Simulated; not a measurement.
Theory: DFT PBE, scalar-relativistic, plane waves, PAW. All cells share a 420 eV cutoff and Γ-centred k meshes spaced at most about 0.3 Å⁻¹ (about 0.25 or finer for metals, 2π included). No spin polarisation in the final relaxations.

Temperature and zero-point effects are left out.

Two forms of Hf3Ge were relaxed alike.

A.

```
CELL_PARAMETERS angstrom
3.18415 0.00000 0.00000
-1.59207 2.75755 0.00000
0.00000 0.00000 9.57700
ATOMIC_POSITIONS crystal
Hf 0.66667 0.33333 0.50000
Hf 0.33333 0.66667 0.76447
Hf 0.33333 0.66667 0.23553
Ge 0.66667 0.33333 0.00000
```

B.

```
CELL_PARAMETERS angstrom
5.82817 0.00000 0.00000
-2.91409 5.04735 0.00000
0.00000 0.00000 2.97355
ATOMIC_POSITIONS crystal
Hf 0.50000 0.00000 0.00000
Hf 0.00000 0.50000 0.00000
Hf 0.50000 0.50000 0.00000
Ge 0.00000 0.00000 0.00000
```

Question: Which form is favoured at zero pressure, and by what margin per atom?

Answer: A is lower, by 0.45 eV/atom. A has Hf and Ge ordered on hcp sites, space group P-6m2 (No. 187), 21.0 Å³/atom and no gap on its mesh; B has space group P6/mmm (No. 191), 21.9 Å³/atom and no gap. The denser one is the lower, and pressure would at first widen the difference. In A, around Hf on a site of symmetry -6m2 lie 12 Hf at 3.13–3.18 Å; Hf on a site of symmetry 3m has 3 Ge at 2.91 Å and 9 Hf at 3.13–3.18 Å; Ge has 6 Hf at 2.91 Å and 6 Ge at 3.18 Å. In B, Hf is surrounded by 2 Ge at 2.91 Å and 6 Hf at 2.91–2.97 Å; around Ge lie 6 Hf at 2.91 Å and 2 Ge at 2.97 Å. Both come from invented guesses. A third cell relaxed alike, in I4/mmm (a Materials Project cell), lies 67 meV/atom below the lower of the two.

These runs have no spin–orbit coupling, which can matter for Hf. Cells relaxed within their symmetry can be saddle points.

Cost: 3 of the runs behind this (PBE cell relaxation; inputs of 4 atoms) needed 4.7 to 7.6 min of wall time each, on one thread of Intel Xeon at 2.7 GHz. Launch command: `dft run input.yaml --threads 1 --pin off --max-ram 2560MiB --backend cpu --events-out ev --progress --plain --runs-dir out`. The hosts were shared, and the program was a development build.
